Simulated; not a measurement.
Runs of the program on InRh. The structure is cubic, space group Pm-3m (No. 221). The conventional cell has a = 3.196 Å, b = 3.196 Å, c = 3.196 Å, α = 90.00°, β = 90.00°, γ = 90.00°. In (site symmetry m-3m) has 8 Rh at 2.77 Å as nearest neighbours. Around Rh (site symmetry m-3m) lie 8 In at 2.77 Å.

```csv
task,level,spin,cell,k mesh,smearing,points for each segment of the path,gap on the mesh (eV),pressure (GPa),relaxed volume (Å³/atom)
relaxation of cell and atoms,PBEsol,off,relaxed,8 × 8 × 8,fermi-dirac 0.05 eV,-,none,0.0,16.22
single point,PBE,off,as given,8 × 8 × 8,gaussian 0.011 eV,-,-,6.3,-
band structure,LDA,off,as given,8 × 8 × 8,fermi-dirac 0.05 eV,14,none,(b),-
band structure,PBEsol,"SOC, no magnetisation",as given,6 × 6 × 6,fermi-dirac 0.05 eV,14,none,-1.2,-
relaxation of cell and atoms,PBE,off,relaxed,8 × 8 × 8,fermi-dirac 0.05 eV,-,none,0.0,(a)
```

Alike in all rows: potentials or basis built-in PAW; cutoff (eV) 420.

Fill in the values left out.

(a) 16.96; (b) -5.9.

Caveats: the PAW data sets come from PBE, with cores solved anew for the run's functional, which leaves a small shift of forces and pressure (some runs); the plane-wave basis is chosen anew once the cell has moved, so the energies of steps on either side of that aren't comparable (some runs); spin-orbit coupling is left out, which moves the levels of the heavy elements (some runs).

A k mesh can miss the band edges, and rows without SOC leave out spin-orbit coupling on In, Rh.

A gap of «none» marks a metal or a gap under the smearing width.

Wall times with 2 atoms in the input: PBE single point, 1.7 s; LDA band structure, 3.7 s; PBEsol cell relaxation, 8.1 s; PBE cell relaxation, 11 s; PBEsol band structure with spin-orbit coupling, 20 s. They ran on 2 threads of Intel Xeon at 2.5 GHz (Skylake/Cascade Lake). The times give a sense of scale, and aren't a controlled comparison. The hosts were shared, and the program was a development build.
